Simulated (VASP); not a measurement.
# TiS (P-6m2) in VASP: further runs

Aim: see how the results for TiS move with the level of theory and the settings. Levels: r2SCAN, RPBE+U, PBE. Tasks: single point.

Program: VASP 6.6.1. These are calculated values, not measurements. Logs are shortened: lines on timing, memory, paths and dates and some standing lists are left out, and cuts for length are marked.

**1. The crystal as given**

The structure is hexagonal, space group P-6m2 (No. 187). Conventional cell: a = 3.267 Å, b = 3.267 Å, c = 3.217 Å, α = 90.00°, β = 90.00°, γ = 120.00°. Ti (site symmetry -6m2) is surrounded by 6 S at 2.48 Å. S (site symmetry -6m2) is surrounded by 6 Ti at 2.48 Å.

The cell comes from a database or a generator and needn't be the stable form of this composition.

**2. Single point, r2SCAN**

POSCAR reads:

```
TiS
1.0
    3.2671707815      0.0000000000      0.0000000000
   -1.6335853908      2.8294528953      0.0000000000
    0.0000000000      0.0000000000      3.2170621100
Ti S
1 1
Direct
    0.6666666667      0.3333333333      0.0000000000
    0.0000000000      0.0000000000      0.5000000000
```

INCAR.step1 reads:

```
SYSTEM = TiS
  ALGO = Normal
  EDIFF = 1E-4
  ENCUT = 520
  GGA = PE
  ISMEAR = -1
  LASPH = .TRUE.
  LCHARG = .FALSE.
  LREAL = .FALSE.
  LWAVE = .TRUE.
  NBANDS = 16
  NELM = 100
  PREC = Accurate
  SIGMA = 0.1
```

INCAR.step2 reads:

```
SYSTEM = TiS
  ALGO = Normal
  EDIFF = 1E-6
  ENCUT = 520
  ISIF = 2
  ISMEAR = -1
  ISTART = 1
  LASPH = .TRUE.
  LCHARG = .TRUE.
  LELF = .TRUE.
  LMIXTAU = .TRUE.
  LREAL = .FALSE.
  LVHAR = .TRUE.
  LWAVE = .FALSE.
  METAGGA = R2SCAN
  NBANDS = 16
  NELM = 100
  PREC = Accurate
  SIGMA = 0.1
```

KPOINTS reads:

```
k-points
0
G
  8 8 7
  0 0 0
```

Potentials or basis: VASP PAW PBE potentials, release 64 (Ti_sv, S).

On the command line:

```
> cat potpaw_PBE.64/Ti_sv/POTCAR potpaw_PBE.64/S/POTCAR > POTCAR
> cp INCAR.step1 INCAR
> mpirun -np 1 vasp_std > vasp.out
> cp INCAR.step2 INCAR
> mpirun -np 1 vasp_std > vasp.out
```

OUTCAR:

```text
SYSTEM = TiS
   EDIFF = 1E-6
   ENCUT = 520
   ISIF = 2
   ISMEAR = -1
   ISTART = 1
   LASPH = .TRUE.
   LREAL = .FALSE.
   METAGGA = R2SCAN
   NELM = 100
   PREC = Accurate

 ion  position               nearest neighbor table
   1  0.667  0.333  0.000-   2 2.48   2 2.48   2 2.48   2 2.48   2 2.48   2 2.48
   2  0.000  0.000  0.500-   1 2.48   1 2.48   1 2.48   1 2.48   1 2.48   1 2.48

  LATTYP: Found a hexagonal cell.
 ALAT       =     3.2671707815
 C/A-ratio  =     0.9846629776

  Lattice vectors:

 A1 = (   3.2671707815,   0.0000000000,   0.0000000000)
 A2 = (  -1.6335853908,   2.8294528953,   0.0000000000)
 A3 = (   0.0000000000,   0.0000000000,   3.2170621100)

Analysis of symmetry for initial positions (statically):
=====================================================================
 Subroutine PRICEL returns:
 Original cell was already a primitive cell.

 Routine SETGRP: Setting up the symmetry group for a
 hexagonal supercell.

 Subroutine GETGRP returns: Found 12 space group operations
 (whereof 12 operations were pure point group operations)
 out of a pool of 24 trial point group operations.

The static configuration has the point symmetry D_3h.

Analysis of symmetry for dynamics (positions and initial velocities):
=====================================================================
 Subroutine PRICEL returns:
 Original cell was already a primitive cell.

 Routine SETGRP: Setting up the symmetry group for a
 hexagonal supercell.

 Subroutine GETGRP returns: Found 12 space group operations
 (whereof 12 operations were pure point group operations)
 out of a pool of 24 trial point group operations.

The dynamic configuration has the point symmetry D_3h.

 Subroutine INISYM returns: Found 12 space group operations
 (whereof 12 operations are pure point group operations),
 and found     1 'primitive' translations

----------------------------------------------------------------------------------------

                                     Primitive cell

  volume of cell :      29.7395

  direct lattice vectors                    reciprocal lattice vectors
     3.267170781  0.000000000  0.000000000     0.306075215  0.176712608  0.000000000
    -1.633585391  2.829452895  0.000000000     0.000000000  0.353425216  0.000000000
     0.000000000  0.000000000  3.217062110     0.000000000  0.000000000  0.310842615

  length of vectors
     3.267170781  3.267170782  3.217062110     0.353425216  0.353425216  0.310842615

  position of ions in fractional coordinates (direct lattice)
     0.666666667  0.333333333  0.000000000
     0.000000000  0.000000000  0.500000000

  ion indices of the primitive-cell ions
   primitive index   ion index
                 1           1
                 2           2

----------------------------------------------------------------------------------------

 KPOINTS: k-points

Automatic generation of k-mesh.
 Grid dimensions read from file:
 generate k-points for:    8    8    7

 Generating k-lattice:

  Cartesian coordinates                     Fractional coordinates (reciprocal lattice)
     0.038259402  0.022089076  0.000000000     0.125000000 -0.000000000  0.000000000
     0.000000000  0.044178152  0.000000000     0.000000000  0.125000000  0.000000000
     0.000000000  0.000000000  0.044406088     0.000000000  0.000000000  0.142857143

  Length of vectors
     0.044178152  0.044178152  0.044406088

  Shift w.r.t. Gamma in fractional coordinates (k-lattice)
     0.000000000  0.000000000  0.000000000

 Subroutine IBZKPT returns following result:
 ===========================================

 Found     40 irreducible k-points:

 Following reciprocal coordinates:
            Coordinates               Weight
  0.000000  0.000000  0.000000      1.000000
  0.125000  0.000000  0.000000      6.000000
  0.250000  0.000000  0.000000      6.000000
  0.375000  0.000000  0.000000      6.000000
  0.500000  0.000000  0.000000      3.000000
  0.125000  0.125000  0.000000      6.000000
[... 16 lines left out ...]
  0.250000  0.000000  0.285714     12.000000
  0.375000  0.000000  0.285714     12.000000
 [... further k-points ...]
   k-points           NKPTS =     40   k-points in BZ     NKDIM =     40   number of bands    NBANDS=     16
   number of dos      NEDOS =    301   number of ions     NIONS =      2
   total plane-waves  NPLWV =  13824
   dimension x,y,z NGX =    24 NGY =   24 NGZ =   24
   dimension x,y,z NGXF=    48 NGYF=   48 NGZF=   48
   ions per type =               1   1
   NGX,Y,Z   is equivalent  to a cutoff of  12.21, 12.21, 12.40 a.u.
   NGXF,Y,Z  is equivalent  to a cutoff of  24.42, 24.42, 24.80 a.u.
 SYSTEM =  TiS
   PREC   = accura    normal or accurate (medium, high low for compatibility)
   ISTART =      1    job   : 0-new  1-cont  2-samecut
   ICHARG =      0    charge: 1-file 2-atom 10-const
   ISPIN  =      1    spin polarized calculation?
   LNONCOLLINEAR =      F non collinear calculations
   LSORBIT =      F    spin-orbit coupling
   LASPH  =      T    aspherical Exc in radial PAW
   ENCUT  =  520.0 eV  38.22 Ry    6.18 a.u.   6.07  6.07  5.98*2*pi/ulx,y,z
   NELM   =    100;   NELMIN=  2; NELMDL=  0     # of ELM steps
   EDIFF  = 0.1E-05   stopping-criterion for ELM
   LREAL  =      F    real-space projection
   EDIFFG = 0.1E-04   stopping-criterion for IOM
   NSW    =      0    number of steps for IOM
   IBRION =     -1    ionic relax: 0-MD 1-quasi-New 2-CG
   NFREE  =      0    steps in history (QN), initial steepest desc. (CG)
   ISIF   =      2    stress and relaxation
   ISYM   =      2    0-nonsym 1-usesym 2-fastsym
   POTIM  = 0.5000    time-step for ionic-motion
   TEBEG  =    0.0;   TEEND  =   0.0 temperature during run
   PSTRESS=    0.0 pullay stress
   NELECT =      18.0000    total number of electrons
   NUPDOWN=      -1.0000    fix difference up-down
   EMIN   =  10.00;   EMAX   =-10.00  energy-range for DOS
   EFERMI =   0.00;   METHOD = LEGACY
   ISMEAR =    -1;   SIGMA  =   0.10  broadening in eV -4-tet -1-fermi 0-gaus
   EFERMI_NEDOS =   21; number of points for ismear=-14 and -15
   IALGO  =     38    algorithm
   IMIX   =      4    mixing-type and parameters
     AMIX     =   0.40;   BMIX     =  1.00
     AMIX_MAG =   1.60;   BMIX_MAG =  1.00
  volume/ion in A,a.u.               =      14.87       100.35
  Fermi-wavevector in a.u.,A,eV,Ry     =   1.384802  2.616897 26.091582  1.917677
  Thomas-Fermi vector in A             =   2.509272
   LORBIT       =      0    0 simple, 1 ext, 2 COOP (PROOUT), +10 PAW based schemes
   METAGGA = R2SCAN    functional components
   LHFCALC =     F    Hartree Fock is set to
   AEXX    =    0.0000 exact exchange contribution
   IVDW    =     0    specifies the selected vdW correction
   LEPSILON=     F    determine dielectric tensor
   LRPA    =     F    only Hartree local field effects (RPA)
 non-spin polarized calculation
  energy-cutoff  :      520.00
  volume of cell :       29.74
 maximum number of plane-waves:       816
   NGX = 13   NGY = 13   NGZ = 11

 number of electron      17.9999995 magnetization

 Free energy of the ion-electron system (eV)
  ---------------------------------------------------
  ext. energy  EPLUGINS =         0.00000000
  ---------------------------------------------------
  free energy    TOTEN  =       -24.26322789 eV

  energy without entropy =      -24.24836067  energy(sigma->0) =      -24.25579428

 E-fermi :   9.9736     XC(G=0): -12.4771

 val. band max:        9.8804480262   @ k =   0.0000   0.0000   0.4286
 cond. band min:      10.0418358478   @ k =   0.3750   0.2500   0.0000
 fundamental gap:      0.1613878215
 Fermi energy:         9.9736401191

 k-point     1 :       0.0000    0.0000    0.0000
  band No.  band energies     occupation
      1     -49.7680      2.00000
      2     -25.0420      2.00000
      3     -24.8671      2.00000
      4     -24.8671      2.00000
      5      -6.6688      2.00000
      6       6.5059      2.00000
[... 8 lines left out ...]
     15      18.1546      0.00000
     16      18.7495      0.00000

 k-point     2 :       0.1250    0.0000    0.0000
  band No.  band energies     occupation
      1     -49.7648      2.00000
      2     -25.0377      2.00000
      3     -24.8990      2.00000
      4     -24.8742      2.00000
      5      -6.4611      2.00000
      6       5.6429      2.00000
[... 8 lines left out ...]
     15      17.7753      0.00000
     16      19.3140      0.00000

 k-point     3 :       0.2500    0.0000    0.0000
  band No.  band energies     occupation
      1     -49.7568      2.00000
      2     -25.0272      2.00000
      3     -24.9751      2.00000
      4     -24.8911      2.00000
      5      -5.9059      2.00000
      6       4.0426      2.00000
[... 8 lines left out ...]
     15      18.3304      0.00000
     16      19.8907      0.00000

 k-point     4 :       0.3750    0.0000    0.0000
  band No.  band energies     occupation
      1     -49.7488      2.00000
      2     -25.0500      2.00000
      3     -25.0166      2.00000
      4     -24.9079      2.00000
      5      -5.2385      2.00000
      6       2.6284      2.00000
[... 8 lines left out ...]
     15      18.3581      0.00000
     16      20.5506      0.00000
[... 324 lines left out ...]
 k-point    22 :       0.1250    0.0000    0.2857
  band No.  band energies     occupation
      1     -49.7559      2.00000
      2     -25.1538      2.00000
      3     -24.8867      2.00000
      4     -24.8636      2.00000
      5      -5.7186      2.00000
      6       3.2835      2.00000
[... 8 lines left out ...]
     15      18.8894      0.00000
     16      20.1708      0.00000

 k-point    23 :       0.2500    0.0000    0.2857
  band No.  band energies     occupation
      1     -49.7481      2.00000
      2     -25.1375      2.00000
      3     -24.9582      2.00000
      4     -24.8799      2.00000
      5      -5.3127      2.00000
      6       3.5878      2.00000
[... 8 lines left out ...]
     15      17.8948      0.00000
     16      20.7890      0.00000

 k-point    24 :       0.3750    0.0000    0.2857
  band No.  band energies     occupation
      1     -49.7404      2.00000
      2     -25.1209      2.00000
      3     -25.0289      2.00000
      4     -24.8962      2.00000
      5      -4.8372      2.00000
      6       3.1234      2.00000
[... 8 lines left out ...]
     15      17.4698      0.00000
     16      20.6250      0.00000

 [... further k-points ...]
[... 5 lines left out ...]
  --------------------------------------------------------------------------------------
  -------------------------------------------------------------------------------------
  Total        0.0370671      0.0370671     -0.0320661     -0.0000000     -0.0000000      0.0000000
  in kB        1.9969397      1.9969397     -1.7275210     -0.0000000     -0.0000000      0.0000000
  external PRESSURE =       0.7554528 kB  Pullay stress =       0.0000000 kB

 VOLUME and BASIS-vectors are now :
 -----------------------------------------------------------------------------
  energy-cutoff  :      520.00
  volume of cell :       29.74
      direct lattice vectors                 reciprocal lattice vectors
     3.267170781  0.000000000  0.000000000     0.306075215  0.176712608  0.000000000
    -1.633585391  2.829452895  0.000000000     0.000000000  0.353425216  0.000000000
     0.000000000  0.000000000  3.217062110     0.000000000  0.000000000  0.310842615

 POSITION                                       TOTAL-FORCE (eV/Angst)
 -----------------------------------------------------------------------------------
      1.63359      0.94315      0.00000         0.000000      0.000000      0.000000
      0.00000      0.00000      1.60853        -0.000000      0.000000      0.000000
 -----------------------------------------------------------------------------------
    total drift:                               -0.000000      0.000000      0.000000

  FREE ENERGIE OF THE ION-ELECTRON SYSTEM (eV)
  ---------------------------------------------------
  free  energy   TOTEN  =       -24.2632278852 eV

  energy  without entropy=      -24.2483606693  energy(sigma->0) =      -24.25579428
```

Run time: 54 s. Hardware: 1 thread of Intel Xeon Platinum 8259CL at 2.50GHz (Skylake/Cascade Lake), shared host; peak memory 0.15 GiB.

Results:

| Property | Result |
| --- | --- |
| Free energy | -24.2632 eV |
| Pressure | 0.1 GPa |
| Band gap on the k mesh | none (metal or under the smearing width) |

Stress tensor (GPa, compression positive):
```
 0.20  0.00  0.00
 0.00  0.20  0.00
 0.00  0.00 -0.17
```

Caveat: the PAW data sets were made with another functional, which shifts forces and pressure a little.

**3. Single point, r2SCAN**

POSCAR is that of step 2.

INCAR.step1 reads:

```
SYSTEM = TiS
PREC = Accurate
ENCUT = 520
ISMEAR = -1
SIGMA = 0.1
LREAL = .False.
LASPH = .True.
NELM = 100
NBANDS = 16
GGA = PE
ALGO = Normal
EDIFF = 1E-4
LWAVE = .True.
LCHARG = .False.
```

INCAR.step2 reads:

```
SYSTEM = TiS
PREC = Accurate
ENCUT = 520
EDIFF = 1E-7
ISMEAR = -1
SIGMA = 0.1
LREAL = .False.
LASPH = .True.
NELM = 100
ALGO = Normal
ISIF = 2
LWAVE = .False.
LCHARG = .False.
METAGGA = R2SCAN
LMIXTAU = .True.
NBANDS = 16
ISTART = 1
```

KPOINTS reads:

```
Automatic mesh
0
Gamma
  8 8 7
  0 0 0
```

Potentials or basis: VASP PAW PBE potentials, release 64 (Ti_sv, S).

On the command line:

```
> cat potpaw_PBE.64/Ti_sv/POTCAR potpaw_PBE.64/S/POTCAR > POTCAR
> cp INCAR.step1 INCAR
> mpirun -np 1 vasp_std > vasp.out
> cp INCAR.step2 INCAR
> mpirun -np 1 vasp_std > vasp.out
```

Run time: 58 s. Hardware: 1 thread of Intel Xeon Platinum 8259CL at 2.50GHz (Skylake/Cascade Lake), shared host; peak memory 0.15 GiB.

The run converged. Its results:

| Item | Value |
| --- | --- |
| Free energy | -24.2632 eV |
| Pressure | 0.1 GPa |
| Band gap on the k mesh | none (metal or under the smearing width) |

Stress tensor (GPa, compression positive):
```
 0.20  0.00  0.00
 0.00  0.20  0.00
 0.00  0.00 -0.17
```

Levels at points of the mesh, in eV from the Fermi level:
```
           k point  band 5  band 6  band 7  band 8  band 9  band 10  band 11  band 12  band 13  band 14
(0.00, 0.00, 0.00)  -16.64   -3.47   -3.47   -3.08   -2.26     1.39     1.39     2.66     2.66     4.19
(0.50, 0.00, 0.00)  -14.88   -7.94   -4.06   -3.38   -1.93     0.90     2.19     2.27     3.32     5.39
```

Caveat: the PAW data sets were made with another functional, which shifts forces and pressure a little.

(Continued in part 2 of 2.)
